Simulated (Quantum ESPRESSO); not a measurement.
MgTe:

```
CELL_PARAMETERS angstrom
0.00000 2.97240 2.97240
2.97240 0.00000 2.97240
2.97240 2.97240 0.00000
ATOMIC_POSITIONS crystal
Te 0.50000 0.50000 0.50000
Mg 0.00000 0.00000 0.00000
```

The cell comes from a database or a generator and needn't be the stable form of this composition.

```yaml
Program: Quantum ESPRESSO 7.5
Task: phonons
Functional: PBE
Potentials_or_basis: SSSP 1.3 efficiency PBE
Cutoff: 748 eV
Density_cutoff: 5987 eV
k_mesh: 8 × 8 × 8, shifted
Occupations: fermi-dirac, width 0.05 eV
Spin: no spin polarisation
Mixing_beta: 0.5
Most_SCF_iterations: 120
SCF_threshold: 4e-10 Ry
```

The first run showed a gap, so the response started from a second, tighter run with fixed occupations.

At Γ the optical frequencies without the macroscopic field are 145 145 145 cm⁻¹, at a pressure of 0.6 GPa.

Task: How do the modes respond when the cell is scaled evenly, at fixed shape?

Result: The highest of these modes has a Grüneisen parameter of 3.86 and moves by +11.3 cm⁻¹ per GPa. None of the listed modes softens on compression. The pressures give a bulk modulus of about 49 GPa.

Frequencies at 99 % and 101 % of the volume (pressures 1.1 and 0.1 GPa), ions relaxed:
| mode | 99 % (cm⁻¹) | 101 % (cm⁻¹) | Grüneisen parameter |
| --- | --- | --- | --- |
| 4 | 150.3 | 139.1 | 3.86 |
| 5 | 150.3 | 139.1 | 3.86 |
| 6 | 150.3 | 139.1 | 3.86 |

Modes are matched by their order; those that don't vary smoothly over the three volumes are left out.

The PBE phonon run behind this took 11 min of wall time on one thread of Arm Neoverse V2. The host was shared, so the time is rough.
